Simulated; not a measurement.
**A run on Ga₂AsP that went wrong**

Intended: Ga₂AsP, PBE, plane waves and PAW. The input:

```yaml
crystal:
  lattice:
    - [1.965109438, 1.134556463, 6.4172648725]
    - [-1.965109438, 1.134556463, 6.4172648725]
    - [0.0, -2.2691129261, 6.4172648725]
  atoms:
    - { symbol: Ga, position: [0.9975557, 0.9975557, 0.9975557] }
    - { symbol: Ga, position: [0.50249104, 0.50249104, 0.50249104] }
    - { symbol: P, position: [0.62501978, 0.62501978, 0.62501978] }
    - { symbol: As, position: [0.12493347, 0.12493347, 0.12493347] }
basis:
  ecutwfc: 420
kpoints:
  mp_grid: { grid: [12, 12, 12] }
hamiltonian:
  xc: pbe
  hubbard: { sites: [{ species: Fe, l: d, u_eff: 4.0 }] }
scf:
  occupations: { method: gaussian, width: 0.02 }
output:
  forces: true
  stress: true
  eigenvalues: true
```

Command:

```bash
dft run input.yaml --threads 1 --pin off --max-ram 2560MiB --backend cpu --events-out ev --progress --plain --runs-dir out
```

From the log:

```text
Error: inconsistent input (hamiltonian.hubbard.sites[].species, crystal.atoms): hamiltonian.hubbard: Fe is not a species of this cell
```

Problem. Name the fault and the cure.

Solution. The fault is a Hubbard U on a species that isn't in the cell. The entry names no atom of the cell. The cure is the entry removed.

Mended input, as a difference:

```diff
 hamiltonian:
-  hubbard: { sites: [{ species: Fe, l: d, u_eff: 4.0 }] }
```

Result of the mended run: a pressure of 2.66 GPa, a largest force of 0.038 eV/Å, a gap on the mesh of 1.00 eV.

The mended run took 69 s on 1 thread of Arm Neoverse V2 (shared host), peak memory 0.58 GiB.